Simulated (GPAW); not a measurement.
Here is a GPAW 26.7.0 calculation.

Contents of run.py:

```python
from ase.dft.bandgap import bandgap
from ase.io import read, write
from ase.units import GPa
from gpaw import GPAW, PW

atoms = read('POSCAR')

calc = GPAW(mode=PW(600),
            xc='PBE',
            kpts={'size': (8, 8, 4), 'gamma': True},
            occupations={'name': 'methfessel-paxton', 'order': 0, 'width': 0.027000000000000003},
            nbands=18,
            convergence={'density': 1e-05, 'energy': 1e-05},
            maxiter=150,
            txt='gpaw.txt')
atoms.calc = calc
energy = atoms.get_potential_energy()
forces = atoms.get_forces()
stress = atoms.get_stress()
calc.write('gs.gpw')
write('result.traj', atoms)
print(f'Energy: {energy:.6f} eV')
print('Forces (eV/A):')
print(forces.round(4))
print('Stress (GPa):', (stress / GPa).round(3))
print('Fermi level:', round(calc.get_fermi_level(), 4), 'eV')
print(f'Gap: {bandgap(calc)[0]:.4f} eV, direct: {bandgap(calc, direct=True)[0]:.4f} eV')
```

File POSCAR:

```
GaP
1.0
    3.8417188846      0.0000000000      0.0000000000
   -1.9208594423      3.3270261483      0.0000000000
    0.0000000000      0.0000000000      6.3329327300
Ga P
2 2
Direct
    0.3333333333      0.6666666667      0.0000544900
    0.6666666667      0.3333333333      0.5000544900
    0.3333333333      0.6666666667      0.3739455100
    0.6666666667      0.3333333333      0.8739455100
```

Potentials or basis: GPAW PAW data sets (gpaw-data 1.2.1), pw.

Command:

```bash
$ OMP_NUM_THREADS=1 python run.py
```

(1) Predict the largest force.

(2) What does it give for the band gap on the k mesh?

(3) Estimate the pressure.

## Answers

(1) 0.012 eV/Å.

(2) 1.41 eV, direct.

(3) 4.5 GPa.

Time and hardware: the PBE single point behind this (4 atoms in its input) took 24 s (wall time) on one thread of Arm Neoverse V2. The host was shared, so the time is rough.
